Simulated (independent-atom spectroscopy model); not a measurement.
# KS: photoelectron survey

Material: KS, density 1.933 g/cm³ (from a DFT-relaxed cell). Peak areas are calculated for a homogeneous solid (computed cross sections, dipole angular factors, TPP-2M paths, tabulated binding energies of the elements, no chemical shifts). The TPP-2M gap parameter is set to 0, which shortens the paths if the solid is an insulator. Listed are full shells bound by more than 14 eV, with kinetic energy above 150 eV and area above 1 % of the strongest (a doublet is listed only if both partners pass the cuts on binding and kinetic energy, and then whole if its stronger partner passes 1 %); Auger lines and the 2s levels of N, O and F are left out, and shallow levels are bands in real solids.

Conditions: photon energy 1486.7 eV, 54.7° between source and analyser.

| binding energy (eV) | assignment | relative intensity |
| --- | --- | --- |
| 18.3 | K 3p | 16.3 |
| 34.8 | K 3s | 12.8 |
| 162.5 | S 2p3/2 | 45.8 |
| 163.6 | S 2p1/2 | 23.4 |
| 230.9 | S 2s | 57.7 |
| 294.6 | K 2p3/2 | 100.0 |
| 297.3 | K 2p1/2 | 51.2 |
| 378.6 | K 2s | 83.9 |

Q: How do the shares of the listed intensity compare with the atomic fractions?

A: K: 67.6 % of the intensity, 50.0 % of the atoms; S: 32.4 % of the intensity, 50.0 % of the atoms. Subshell cross sections and mean free paths differ from peak to peak.
